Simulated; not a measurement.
## What a change of settings does to a run on CuRhO₂

The geometry is COD entry 1008162, unchecked; take it as a test cell.

First run: DFT, PBE, PAW with the program's default frozen-core files, scalar-relativistic.

Command: `dft run input.yaml --threads 1 --pin off --max-ram 3072MiB --backend cpu --events-out ev --progress --plain --runs-dir out` The run took 61 s on 1 thread of Arm Neoverse V1, on a shared host.

```yaml
crystal:
  lattice:
    - [1.5375004078, 0.8876762743, 5.72167]
    - [-1.5375004078, 0.8876762743, 5.72167]
    - [0.0, -1.7753525486, 5.72167]
  atoms:
    - { symbol: Cu, position: [0.0, 0.0, 0.0] }
    - { symbol: Rh, position: [0.5, 0.5, 0.5] }
    - { symbol: O, position: [0.111, 0.111, 0.111] }
    - { symbol: O, position: [0.889, 0.889, 0.889] }
kpoints:
  mp_grid: { grid: [14, 14, 14] }
  band_path:
    path:
      - [0.0, 0.0, 0.0]
      - [0.5, 0.5, 0.5]
      - [0.8172871277, 0.1827128723, 0.5]
      - [0.5, -0.1827128723, 0.1827128723]
      - [0.5, 0.0, 0.0]
      - [0.0, 0.0, 0.0]
      - [0.3413564362, -0.3413564362, 0.0]
      - [0.6586435639, 0.0, 0.3413564361]
      - [0.5, 0.0, 0.5]
    npoints: 14
scf:
  occupations: { method: fermi_dirac, width: 0.05 }
hamiltonian:
  xc: pbe
  pseudopotentials: { kind: paw }
output:
  forces: true
  stress: true
  eigenvalues: true
  efg: { contact_densities: true }
  populations: true
  bader: true
  dos: { projected: true, de: 0.2, e_range: [-14, 8] }
  write_density: true
  write_potential: true
  elf: true
  volumetric_format: npy
```

Result: converged; pressure 6.72 GPa; largest force 1.495 eV/Å; gap on the k mesh 0.76 eV; 7 SCF iterations.

The input is then changed:

```diff
@@ -25,7 +25,9 @@
 scf:
   occupations: { method: fermi_dirac, width: 0.05 }
+  n_extra_bands: 2
 hamiltonian:
   xc: pbe
   pseudopotentials: { kind: paw }
+  dispersion: d3bj
 output:
   forces: true
@@ -34,9 +36,3 @@
   efg: { contact_densities: true }
   populations: true
-  bader: true
-  dos: { projected: true, de: 0.2, e_range: [-14, 8] }
-  write_density: true
-  write_potential: true
-  elf: true
-  volumetric_format: npy
```

(1) Predict the outcome of the changed run.

Answers

(1) It converged; pressure 2.92 GPa; largest force 1.494 eV/Å; gap on the k mesh 0.76 eV; 8 SCF iterations.
